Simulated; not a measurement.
Set up this calculation, as the native input.

* Task: single point
* Functional: PBE
* Potentials or basis: all-electron LAPW, scalar-relativistic
* Cutoff: 232 eV (chosen from the basis error)
* Basis error allowed: 0.002 eV/atom
* k mesh: 4 × 4 × 5
* Occupations: fermi-dirac, width 0.03 eV
* Spin: no spin polarisation

Crystal: CaF2.

```
CELL_PARAMETERS angstrom
3.74957 0.00000 0.00000
0.00000 3.74957 0.00000
0.00000 0.00000 3.02289
ATOMIC_POSITIONS crystal
Ca 0.00000 0.00000 0.50000
F 0.50000 0.00000 0.00000
F 0.00000 0.50000 0.00000
```

The cell comes from a database or a generator and needn't be the stable form of this composition.

These files were run (other wordings do the same):

input.yaml

```yaml
crystal:
  lattice:
    - [3.749573, 0.0, 0.0]
    - [0.0, 3.749573, 0.0]
    - [0.0, 0.0, 3.022894]
  atoms:
    - { symbol: Ca, position: [0.0, 0.0, 0.5] }
    - { symbol: F, position: [0.5, 0.0, 0.0] }
    - { symbol: F, position: [0.0, 0.5, 0.0] }
kpoints:
  mp_grid: { grid: [4, 4, 5] }
scf:
  occupations: { method: fermi_dirac, width: 0.03 }
hamiltonian:
  xc: pbe
  pseudopotentials: { kind: all_electron, lapw: { basis_error: 0.002 } }
output:
  forces: true
  stress: true
  eigenvalues: true
```

Potentials or basis: all-electron LAPW, scalar-relativistic.

The run is started by

```console
$ dft run input.yaml --threads 2 --pin off --max-ram 6144MiB --backend cpu --events-out ev --progress --plain --runs-dir out
```

It gave:

```yaml
Pressure: -0.2 GPa
Band_gap_on_the_k_mesh: 5.16 eV, indirect (least direct gap 5.75 eV)
```

Caveat: an odd mesh through Γ misses points on the zone boundary, where band edges often lie.

It took 1.9 s on 2 threads of Arm Neoverse V2 (shared host), peak memory 0.25 GiB.
